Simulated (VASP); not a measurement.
# BAs: convergence, self-consistent run

BAs, P1 (no. 1), 2 atoms in the cell. PBE; PAW potentials As, B (PBE set). VASP 6.6.1. The atoms are moved at random off their ideal places.

Wanted: energy within 1 meV/atom; forces within 0.005 eV/Å; pressure within 0.1 GPa.

POSCAR:
```
BAs
1.0
    0.0000000000      2.3885000000      2.3885000000
    2.3885000000      0.0000000000      2.3885000000
    2.3885000000      2.3885000000      0.0000000000
As B
1 1
Direct
    0.7537530000      0.7443340000      0.7520710000
    0.0061660000     -0.0069410000      0.0032180000
```

## One numerical tag moved

| One numerical tag moved | Energy less reference (meV/atom) | Forces, largest deviation (eV/Å) | Pressure (GPa) | SCF iterations |
|---|---|---|---|---|
| default | 0.0 | 0.0000 | 3.44 | 13 |
| EBREAK = 0.0001 | 0.0 | 0.0000 | 3.44 | 13 |
| WEIMIN = 0.0 | 0.0 | 0.0000 | 3.44 | 13 |
| LCORR = F | 0.0 | 0.0000 | 3.44 | 13 |
| LMAXPAW = 0 | 0.9 | 0.0001 | 3.46 | 13 |
| LDIAG = F | 0.0 | 0.0000 | 3.44 | 12 |
| NDAV = 2 | 0.0 | 0.0000 | 3.44 | 13 |
| LASYNC = T | 0.0 | 0.0000 | 3.44 | 13 |
| EBREAK = 1e-10 | 0.0 | 0.0000 | 3.44 | 13 |

Chosen: default.

## The input

INCAR:
```
SYSTEM = BAs
  ALGO = Normal
  EDIFF = 1E-7
  ENCUT = 520
  ISIF = 2
  ISMEAR = 0
  LASPH = .True.
  LCHARG = .False.
  LREAL = .False.
  LWAVE = .False.
  NELM = 100
  PREC = Accurate
  SIGMA = 0.02
```

KPOINTS:
```
k-points
0
Gamma
  8 8 8
```

Commands:
```
cat potpaw_PBE.64/As/POTCAR potpaw_PBE.64/B/POTCAR > POTCAR
mpirun -np 1 vasp_std > vasp.out
```

The chosen input took VASP 6.6.1 41 s on 1 core (AMD EPYC 9R45 (Zen 5)), a shared host.
